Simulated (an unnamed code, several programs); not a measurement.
A 6-atom cell of WP2 started from a crystallographic database, relaxed with PBE in the unnamed code (plane waves, PAW): it is orthorhombic, Cmc2_1 (No. 36); conventional cell a = 3.189 Å, b = 11.211 Å, c = 5.003 Å, 14.91 Å³ an atom. P has 1 P at 2.17 Å and 4 W at 2.49–2.51 Å; P has 1 P at 2.17 Å and 3 W at 2.51 Å; W has 7 P at 2.49–2.51 Å. The cell was then scaled with its shape and fractional coordinates held, which makes it stiffer than a relaxed compression. No spin polarisation and no zero-point or thermal motion.

| V (Å³/atom) | E (meV/atom) |
| --- | --- |
| 14.011 | 37.61 |
| 14.906 | 0.00 |
| 15.353 | 8.20 |
| 15.800 | 30.83 |

Problem. Pass a cubic E = c₀ + c₁u + c₂u² + c₃u³, with u = V − 15.018 Å³, through these points.

Solution. c₀ = 0.55, c₁ = +9.613, c₂ = 41.094, c₃ = -4.9599 (meV and Å³).

Problem. Where is the minimum, and what bulk modulus follows?

Solution. dE/du = 0 at u = -0.115, so V₀ = 14.90 Å³. B = V₀ d²E/dV² = 14.90 × (2c₂ + 6c₃u) = 14.90 × 85.598 = 1276 meV/Å³, and 1 meV/Å³ is 0.16022 GPa: 204 GPa. A third-order Birch-Murnaghan fit to all five points gives 14.90 Å³ and 203 GPa.

Problem. Predict the energy and the pressure at the withheld volume, 14.458 Å³.

Solution. With u = -0.560: E ≈ 8.92 meV and P = −dE/dV ≈ +6.58 GPa. The run gives 8.79 meV and, from its stress, +6.54 GPa.

Timing: 5 of the runs behind this (PBE single point; inputs of 6 atoms) took 7 to 7.4 s of wall time each (median 7.4 s), on 2 threads of Arm Neoverse V1. Launch command: `dft run input.yaml --threads 2 --pin off --max-ram 3686MiB --backend cpu --events-out ev --progress --plain --runs-dir out`. The hosts were shared with other jobs. The unnamed code was a development build.
